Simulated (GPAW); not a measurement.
# LiSi (Fd-3m) in GPAW: equation of state

Aim: energy against volume of LiSi in PBE, for its equilibrium volume and stiffness.

Everything below comes from runs of GPAW 26.7.0. Logs are shortened: lines on timing, memory, paths and dates and some standing lists are left out, and cuts for length are marked. The log counts tension as positive stress, the text compression.

## Step 1: Starting point

It takes space group Fd-3m (No. 227, cubic). Conventional cell: a = 6.221 Å, b = 6.221 Å, c = 6.221 Å, α = 90.00°, β = 90.00°, γ = 90.00°. Around Si (site symmetry -43m) lie 4 Si at 2.69 Å and 4 Li at 2.69 Å. Li (site symmetry -43m) has 4 Si at 2.69 Å and 4 Li at 2.69 Å as nearest neighbours.

The cell comes from a database or a generator and needn't be the stable form of this composition.

## Step 2: Equation of state, PBE

The input, run.py:

```python
from ase.eos import EquationOfState
from ase.io import Trajectory, read
from ase.units import GPa
from gpaw import GPAW, PW

atoms = read('LiSi.xyz')

traj = Trajectory('eos.traj', 'w')
volumes, energies = [], []
for x in [0.94, 0.96, 0.98, 1.0, 1.02, 1.04, 1.06]:
    a = atoms.copy()
    a.set_cell(atoms.cell * x**(1 / 3), scale_atoms=True)
    calc = GPAW(mode=PW(800),
                xc='PBE',
                kpts={'size': (7, 7, 7), 'gamma': True},
                occupations={'name': 'fermi-dirac', 'width': 0.05},
                nbands=15,
                convergence={'density': 1e-05, 'energy': 1e-05},
                maxiter=150,
                txt=f'eos-{x:.2f}.txt')
    a.calc = calc
    energies.append(a.get_potential_energy(force_consistent=True))
    volumes.append(a.get_volume())
    p = -a.get_stress()[:3].mean() / GPa
    calc.write(f'eos-{x:.2f}.gpw')
    traj.write(a)
    print(f'{x:.2f} {volumes[-1]:10.4f} A^3 {energies[-1]:14.6f} eV {p:9.3f} GPa', flush=True)

v0, e0, B = EquationOfState(volumes, energies, eos='birchmurnaghan').fit()
print(f'V0 = {v0:.4f} A^3, E0 = {e0:.6f} eV, B0 = {B / GPa:.2f} GPa')
```

The input, LiSi.xyz:

```xyz
4
Lattice="0.0000000000 3.1106050000 3.1106050000 3.1106050000 0.0000000000 3.1106050000 3.1106050000 3.1106050000 0.0000000000" Properties=species:S:1:pos:R:3 pbc="T T T"
Si     3.1106050000      3.1106050000      3.1106050000
Si     4.6659075000      4.6659075000      4.6659075000
Li     1.5553025000      1.5553025000      1.5553025000
Li     0.0000000000      0.0000000000      0.0000000000
```

Potentials or basis: GPAW PAW data sets (gpaw-data 1.2.1), pw.

On the command line:

```bash
> OMP_NUM_THREADS=1 python run.py
```

Output:

```text
__  _  _
 | _ |_)|_||  |
 |__||  | ||/\| - 26.7.0

Input parameters:
  mode=PW(ecut=800.0),
  convergence={'density': 1e-05, 'energy': 1e-05},
  kpts=MonkhorstPack(size=(7, 7, 7), gamma=True),
  maxiter=150,
  nbands=15,
  occupations=Occupations(name='fermi-dirac', width=0.05),
  xc=XC(name='PBE')

Diagonalizing LCAO Hamiltonian
Converting LCAO to pw mode

                     Si

                Si

            Li

       Li

Atoms  # Å, Bohr magnetons
|   | symbol |        x |        y |        z |    initial magnetic moments |
|---|--------|----------|----------|----------|-----------------------------|
| 0 |     Si | 3.047105 | 3.047105 | 3.047105 | ( 0.0000,  0.0000,  0.0000) |
| 1 |     Si | 4.570658 | 4.570658 | 4.570658 | ( 0.0000,  0.0000,  0.0000) |
| 2 |     Li | 1.523553 | 1.523553 | 1.523553 | ( 0.0000,  0.0000,  0.0000) |
| 3 |     Li | 0.000000 | 0.000000 | 0.000000 | ( 0.0000,  0.0000,  0.0000) |

Unit cell  # Å
| periodic |        x |        y |        z |  lengths |    angles |
|----------|----------|----------|----------|----------|-----------|
|      yes | 0.000000 | 3.047105 | 3.047105 | 4.309258 | 60.000000 |
|      yes | 3.047105 | 0.000000 | 3.047105 | 4.309258 | 60.000000 |
|      yes | 3.047105 | 3.047105 | 0.000000 | 4.309258 | 60.000000 |

Number of symmetries: 24
Symmetry operations  # r_c * U_cc + t_c -> r_c
|    | kind |            matrix            |
|----|------|------------------------------|
|  0 |  E   |  1, 0, 0,  0, 1, 0,  0, 0, 1 |
|  1 |  σ   |  1, 0, 0,  0, 0, 1,  0, 1, 0 |
|  2 |  σ   |  1, 0,-1,  0, 1,-1,  0, 0,-1 |
|  3 |  C3  |  1, 0,-1,  0, 0,-1,  0, 1,-1 |
|  4 |  C3  |  1,-1, 0,  0,-1, 1,  0,-1, 0 |
|  5 |  σ   |  1,-1, 0,  0,-1, 0,  0,-1, 1 |
|  6 |  σ   |  0, 1, 0,  1, 0, 0,  0, 0, 1 |
|  7 |  C3  |  0, 1, 0,  0, 0, 1,  1, 0, 0 |
|  8 |  C2  |  0, 1,-1,  1, 0,-1,  0, 0,-1 |
|  9 |  S4  |  0, 1,-1,  0, 0,-1,  1, 0,-1 |
| 10 |  C3  |  0, 0, 1,  1, 0, 0,  0, 1, 0 |
| 11 |  σ   |  0, 0, 1,  0, 1, 0,  1, 0, 0 |
| 12 |  S4  |  0, 0,-1,  1, 0,-1,  0, 1,-1 |
| 13 |  C3  |  0, 0,-1,  0, 1,-1,  1, 0,-1 |
| 14 |  S4  |  0,-1, 1,  1,-1, 0,  0,-1, 0 |
| 15 |  C2  |  0,-1, 1,  0,-1, 0,  1,-1, 0 |
| 16 |  C3  |  0,-1, 0,  1,-1, 0,  0,-1, 1 |
| 17 |  S4  |  0,-1, 0,  0,-1, 1,  1,-1, 0 |
| 18 |  S4  | -1, 1, 0, -1, 0, 1, -1, 0, 0 |
| 19 |  C3  | -1, 1, 0, -1, 0, 0, -1, 0, 1 |
| 20 |  C3  | -1, 0, 1, -1, 1, 0, -1, 0, 0 |
| 21 |  S4  | -1, 0, 1, -1, 0, 0, -1, 1, 0 |
| 22 |  σ   | -1, 0, 0, -1, 1, 0, -1, 0, 1 |
| 23 |  C2  | -1, 0, 0, -1, 0, 1, -1, 1, 0 |

BZ-sampling:
  Number of BZ points: 343
  Number of IBZ points: 20

  Monkhorst-Pack size: [7, 7, 7]
  Monkhorst-Pack shift: [0, 0, 0]

K-points  # in reciprocal-cell coordinates
|     |                                coordinates |     weight |
|-----|--------------------------------------------|------------|
|   0 | (  0.00000000,   0.00000000,   0.00000000) | 0.00291545 |
|   1 | (  0.14285714,   0.14285714,   0.00000000) | 0.01749271 |
|   2 | (  0.14285714,   0.14285714,   0.14285714) | 0.02332362 |
|   3 | (  0.28571429,   0.14285714,   0.14285714) | 0.03498542 |
|   4 | (  0.28571429,   0.28571429,   0.00000000) | 0.01749271 |
|   5 | (  0.28571429,   0.28571429,   0.14285714) | 0.06997085 |
|   6 | (  0.28571429,   0.28571429,   0.28571429) | 0.02332362 |
|   7 | (  0.42857143,  -0.28571429,  -0.28571429) | 0.03498542 |
|   8 | (  0.42857143,   0.28571429,  -0.42857143) | 0.13994169 |
|   9 | (  0.42857143,   0.28571429,  -0.28571429) | 0.06997085 |
| ... |                                            |            |
|  19 | (  0.42857143,   0.42857143,   0.42857143) | 0.02332362 |

Plane wave coefficients: 2922
Cutoff: 800.0 eV

Spin-components: 1 (collinear spins)
Bands:           15
Projectors:      16
Spin-degeneracy: 2
Datatype:        complex128

Parallelization:
  kpt:    1
  domain: 1
  band:   1

Density:
  Valence electrons: 10.0
  Components: 1
  Grid points: [30 30 30]
  Charge: 0.0  # |e|

Potential:
  Grid points: [30 30 30]

species:
  Si:
    name:    Silicon
    Z:       14.0
    valence: 4
    core:    10
    charge:  0.0  # [|e|]
    compensation charges:
      type: gauss
      rc: 0.33  # [Å]
      lmax: 2
    cutoffs:
      filter: 1.86  # [Å]
      core: 2.06  # [Å]
    projectors
    | kind |    occ | energy [eV] | rcut [Å] |
    |------|--------|-------------|----------|
    |   3s |  2.000 |     -10.812 |    1.058 |
    |   3p |  2.000 |      -4.081 |    1.058 |
    |    s |        |      16.399 |    1.058 |
    |    p |        |      23.130 |    1.058 |
    |    d |        |       0.000 |    1.058 |

    Using partial waves for Si as LCAO basis

  Li:
    name:    Lithium
    Z:       3.0
    valence: 1
    core:    2
    charge:  0.0  # [|e|]
    compensation charges:
      type: gauss
      rc: 0.33  # [Å]
      lmax: 2
    cutoffs:
      filter: 1.91  # [Å]
      core: 2.55  # [Å]
    projectors
    | kind |    occ | energy [eV] | rcut [Å] |
    |------|--------|-------------|----------|
    |   2s |  1.000 |      -2.874 |    1.058 |
    |   2p |  0.000 |      -1.090 |    1.058 |
    |    s |        |      24.337 |    1.058 |

    Using partial waves for Li as LCAO basis

Reference energy: -16178.264141  # eV

eigensolver:
  PPCG
  Converge bands: occupied
  niter=2

density mixing:
  MSR1-Mixer
  Pratt-step length: 0.05
  Maximum mixing coefficient: 0.75
  Old densities: 10
  SVD Regularization: 0.005
  Good broyden scale: 1.0
  Trust region scale: 1.0
  Backstep threshold: 4.0
  History deletion threshold: 6.0
  Fourier metric: weight=20.0, sigma=0.015

occupation numbers:
  Fermi-Dirac:
    width: 0.0500  # eV

poisson solver:
  ecut: 6400.0  # eV

xc functional:
  name: PBE with 2 nearest neighbor stencil

convergence criteria:
- Maximum integral of absolute [dens]ity change: 1e-05 electrons / valence electron
- Maximum [total energy] change in last 3 cyles: 1e-05 eV / valence electron
- Maximum integral of absolute [eigenst]ate change: 4e-08 eV^2 / valence electron
maximum number of iterations: 150

SCF iterations
|iter     | |      energy | eigst |  dens |
|---------|-|-------------|-------|-------|
|iter:   1| |  -14.349419 | -0.11 |       |
|iter:   2| |  -14.324795 | -2.83 | -1.15 |
|iter:   3| |  -14.225036 | -2.67 | -1.18 |
|iter:   4| |  -14.224107 | -3.56 | -1.78 |
|iter:   5| |  -14.224135 | -4.84 | -2.48 |
|iter:   6| |  -14.224145c| -7.15 | -3.03 |
|iter:   7| |  -14.224145c| -8.10c| -4.06 |
|iter:   8| |  -14.224144c| -8.71c| -4.88 |
|iter:   9| |  -14.224144c| -9.63c| -5.75c|

Converged in 9 steps
Energy contributions relative to reference atoms: (reference = -16178.264141)

Energy contributions:
  Kinetic:          17.432743
  Coulomb:         -13.466334
  Zero:             -0.046926
  External:          0.000000
  Xc:              -18.129413
  Entropy:          -0.028430
  Spinorbit:         0.000000
  ----------------------------
  Free energy:     -14.238360
  Extrapolated:    -14.224144

dipole moment: (-1.567540, -1.567540, -1.567540)  # |e|*Ang

Fermi level: 5.762
Eigenvalues  # (at kpt = [0.000, 0.000, 0.000])
| band index |      eig [eV] | occ [0-2] |
|------------|---------------|-----------|
|          0 |        -5.736 |     2.000 |
|          1 |         4.316 |     2.000 |
|          2 |         4.316 |     2.000 |
|          3 |         4.316 |     2.000 |
|          4 |         4.561 |     2.000 |
|          5 |         5.476 |     1.993 |
|          6 |         5.476 |     1.993 |
|          7 |         5.476 |     1.993 |
|          8 |        10.028 |     0.000 |
|          9 |        10.028 |     0.000 |
|         10 |        10.028 |     0.000 |
|         11 |        11.023 |     0.000 |
|         12 |        21.018 |     0.000 |
|         13 |        21.018 |     0.000 |
|         14 |        21.018 |     0.000 |

No gap
No difference between direct/indirect transitions

Stress tensor  # eV/Ang^3
|         x |         y |         z |
|-----------|-----------|-----------|
| -0.019709 |  0.000000 |  0.000000 |
|  0.000000 | -0.019709 |  0.000000 |
|  0.000000 |  0.000000 | -0.019709 |

# Writing to eos-0.94.gpw (mode='')
```

It took 82 s on 1 thread of AMD EPYC 7B13 (Zen 3), shared host; peak memory 0.3 GiB.

What came out:

```yaml
Equilibrium_volume: 15.14 Å³/atom
Bulk_modulus: 42 GPa
Pressure_derivative_of_the_bulk_modulus: 3.1
```

Energy against volume, from the lowest point:
| volume (Å³/atom) | energy (meV/atom) |
| --- | --- |
| 14.146 | 9.33 |
| 14.447 | 4.39 |
| 14.748 | 1.32 |
| 15.049 | 0.00 |
| 15.350 | 0.29 |
| 15.651 | 2.07 |
| 15.952 | 5.20 |
